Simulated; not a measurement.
# Ni: the effect of functional

Crystal: Ni.

```
Ni
1.0
    -1.41085    1.41085    1.41085
     1.41085   -1.41085    1.41085
     1.41085    1.41085   -1.41085
Ni
1
Direct
  0.00000 0.00000 0.00000
```

This isn't the form of Ni at room conditions, which is fcc.

The cell isn't the ideal one: volume scaled by 1.06.

Alike in all runs:

- Program: an electronic-structure code
- Task: single point
- Potentials or basis: all-electron LAPW, scalar-relativistic
- Cutoff: 324 eV (chosen from the basis error)
- Basis error allowed: 0.001 eV/atom
- k mesh: 13 × 13 × 13
- Occupations: fermi-dirac, width 0.05 eV
- Spin: collinear spin, ferromagnetic start
- Starting moments: [1.0] μB

```tsv
functional	pressure (GPa)	moment (μB)
LDA	-20.0	0.59
PBEsol	-13.0	0.62
r2SCAN	?	?
```

What does the run with functional r2SCAN give?

Pressure -11.2 GPa; moment 0.66 μB.

Timing: 3 timed runs behind this took 5.6 to 15 s of wall time each, on 2 threads of Arm Neoverse V1 or Arm Neoverse V2. The hosts were shared, and the program was a development build.
